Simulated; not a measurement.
Input, command and steps of a relaxation.

```yaml
crystal:
  lattice:
    - [3.5618964625, 0.0, 0.0]
    - [-1.7809482313, 3.0846928222, 0.0]
    - [0.0, 0.0, 31.94851167]
  atoms:
    - { symbol: Te, position: [0.0, 0.0, 0.05624042] }
    - { symbol: Te, position: [0.33333333, 0.66666667, 0.71270195] }
    - { symbol: Te, position: [0.33333333, 0.66666667, 0.17489627] }
    - { symbol: Te, position: [0.33333333, 0.66666667, 0.82510373] }
    - { symbol: Te, position: [0.33333333, 0.66666667, 0.28729805] }
    - { symbol: Te, position: [0.0, 0.0, 0.94375958] }
    - { symbol: W, position: [0.0, 0.0, 0.76887451] }
    - { symbol: W, position: [0.0, 0.0, 0.23112549] }
    - { symbol: W, position: [0.33333333, 0.66666667, 0.0] }
basis:
  ecutwfc: 420
kpoints:
  mp_grid: { grid: [6, 6, 1] }
hamiltonian:
  xc: pbe
  dispersion: d3bj
scf:
  occupations: { method: gaussian, width: 0.02 }
output:
  forces: true
  stress: true
  eigenvalues: true
relax:
  adjacent_minimum: "off"
  f_tol: 0.02
  max_steps: 70
  cell: { stress_tol: 0.1 }
```

```bash
dft run input.yaml --threads 2 --pin off --max-ram 5120MiB --backend cpu --events-out ev --progress --plain --runs-dir out
```

Computed with DFT PBE+D3(BJ), scalar-relativistic, plane waves, PAW.

Of 6 frames 6 are shown, positions in Å and forces in eV/Å; the SCF threshold varies from step to step. Steps run on the plane waves of an earlier cell, with a Pulay correction in the pressure. The basis is chosen afresh for the last frame, the zero of the energies, and at times for earlier ones too; energy and pressure step there, also at an unchanged geometry.

```xyz
9
Lattice="3.5619 0.0000 0.0000 -1.7809 3.0847 0.0000 0.0000 0.0000 31.9485" Properties=species:S:1:pos:R:3:forces:R:3 pbc="T T T" step=1 free_energy_over_end_meV_per_atom=21.99 pressure_GPa=-1.06
Te    0.0000    0.0000    1.7968    0.0000    0.0000    0.2173
Te    0.0000    2.0565   22.7698    0.0000    0.0000   -0.1162
Te    0.0000    2.0565    5.5877    0.0000    0.0000   -0.2412
Te    0.0000    2.0565   26.3608    0.0000    0.0000    0.2412
Te    0.0000    2.0565    9.1787    0.0000    0.0000    0.1162
Te    0.0000    0.0000   30.1517    0.0000    0.0000   -0.2173
W     0.0000    0.0000   24.5644    0.0000    0.0000    0.0465
W     0.0000    0.0000    7.3841    0.0000    0.0000   -0.0465
W     0.0000    2.0565    0.0000    0.0000    0.0000    0.0000
9
Lattice="3.4325 0.0000 0.0000 -1.7163 2.9727 0.0000 0.0000 0.0000 31.3808" Properties=species:S:1:pos:R:3:forces:R:3 pbc="T T T" step=2 free_energy_over_end_meV_per_atom=18.18 pressure_GPa=-0.15
Te    0.0000    0.0000    1.8943    0.0000    0.0000   -0.4844
Te    0.0000    1.9818   22.3150    0.0000    0.0000    0.4073
Te    0.0000    1.9818    5.2970    0.0000    0.0000    0.3512
Te    0.0000    1.9818   26.0838    0.0000    0.0000   -0.3512
Te    0.0000    1.9818    9.0657    0.0000    0.0000   -0.4073
Te    0.0000    0.0000   29.4865    0.0000    0.0000    0.4844
W     0.0000    0.0000   24.1972    0.0000    0.0000    0.0460
W     0.0000    0.0000    7.1836    0.0000    0.0000   -0.0460
W     0.0000    1.9818    0.0000    0.0000    0.0000    0.0000
9
Lattice="3.4992 0.0000 0.0000 -1.7496 3.0304 0.0000 0.0000 0.0000 30.7596" Properties=species:S:1:pos:R:3:forces:R:3 pbc="T T T" step=3 free_energy_over_end_meV_per_atom=-0.20 pressure_GPa=-0.14
Te    0.0000    0.0000    1.8335    0.0000    0.0000   -0.1155
Te    0.0000    2.0203   22.0607    0.0000    0.0000    0.0450
Te    0.0000    2.0203    5.0372    0.0000    0.0000    0.0661
Te    0.0000    2.0203   25.7224    0.0000    0.0000   -0.0661
Te    0.0000    2.0203    8.6989    0.0000    0.0000   -0.0450
Te    0.0000    0.0000   28.9261    0.0000    0.0000    0.1155
W     0.0000    0.0000   23.8900    0.0000    0.0000    0.0141
W     0.0000    0.0000    6.8696    0.0000    0.0000   -0.0141
W     0.0000    2.0203    0.0000    0.0000    0.0000    0.0000
9
Lattice="3.5024 0.0000 0.0000 -1.7512 3.0332 0.0000 0.0000 0.0000 30.7693" Properties=species:S:1:pos:R:3:forces:R:3 pbc="T T T" step=4 free_energy_over_end_meV_per_atom=-0.23 pressure_GPa=0.15
Te    0.0000    0.0000    1.8195    0.0000    0.0000    0.0915
Te    0.0000    2.0221   22.0587    0.0000    0.0000   -0.0383
Te    0.0000    2.0221    5.0642    0.0000    0.0000   -0.0578
Te    0.0000    2.0221   25.7051    0.0000    0.0000    0.0578
Te    0.0000    2.0221    8.7107    0.0000    0.0000    0.0383
Te    0.0000    0.0000   28.9498    0.0000    0.0000   -0.0915
W     0.0000    0.0000   23.8813    0.0000    0.0000    0.0001
W     0.0000    0.0000    6.8881    0.0000    0.0000   -0.0001
W     0.0000    2.0221    0.0000    0.0000    0.0000    0.0000
9
Lattice="3.5036 0.0000 0.0000 -1.7518 3.0342 0.0000 0.0000 0.0000 30.6479" Properties=species:S:1:pos:R:3:forces:R:3 pbc="T T T" step=5 free_energy_over_end_meV_per_atom=-0.40 pressure_GPa=0.00
Te    0.0000    0.0000    1.8238    0.0000    0.0000    0.0031
Te    0.0000    2.0228   21.9606    0.0000    0.0000   -0.0008
Te    0.0000    2.0228    5.0366    0.0000    0.0000   -0.0024
Te    0.0000    2.0228   25.6113    0.0000    0.0000    0.0024
Te    0.0000    2.0228    8.6873    0.0000    0.0000    0.0008
Te    0.0000    0.0000   28.8241    0.0000    0.0000   -0.0031
W     0.0000    0.0000   23.7853    0.0000    0.0000   -0.0033
W     0.0000    0.0000    6.8627    0.0000    0.0000    0.0033
W     0.0000    2.0228    0.0000    0.0000    0.0000    0.0000
9
Lattice="3.5036 0.0000 0.0000 -1.7518 3.0342 0.0000 0.0000 0.0000 30.6479" Properties=species:S:1:pos:R:3:forces:R:3 pbc="T T T" step=6 free_energy_over_end_meV_per_atom=0.00 pressure_GPa=0.00
Te    0.0000    0.0000    1.8238    0.0000    0.0000    0.0033
Te    0.0000    2.0228   21.9606    0.0000    0.0000   -0.0009
Te    0.0000    2.0228    5.0366    0.0000    0.0000   -0.0026
Te    0.0000    2.0228   25.6113    0.0000    0.0000    0.0026
Te    0.0000    2.0228    8.6873    0.0000    0.0000    0.0009
Te    0.0000    0.0000   28.8241    0.0000    0.0000   -0.0033
W     0.0000    0.0000   23.7853    0.0000    0.0000   -0.0034
W     0.0000    0.0000    6.8627    0.0000    0.0000    0.0034
W     0.0000    2.0228    0.0000    0.0000    0.0000    0.0000
```

It took 47 s on 2 threads of Intel(R) Xeon(R) Platinum 8488C (Sapphire Rapids), with other jobs on the host, peak memory 0.79 GiB.

Spin–orbit coupling is left out, which can shift energies with elements as heavy as these. An atom lies near a switch of its D3 coefficient C6 between reference coordination numbers, so the dispersion energy changes steeply there and can make or shift the minimum.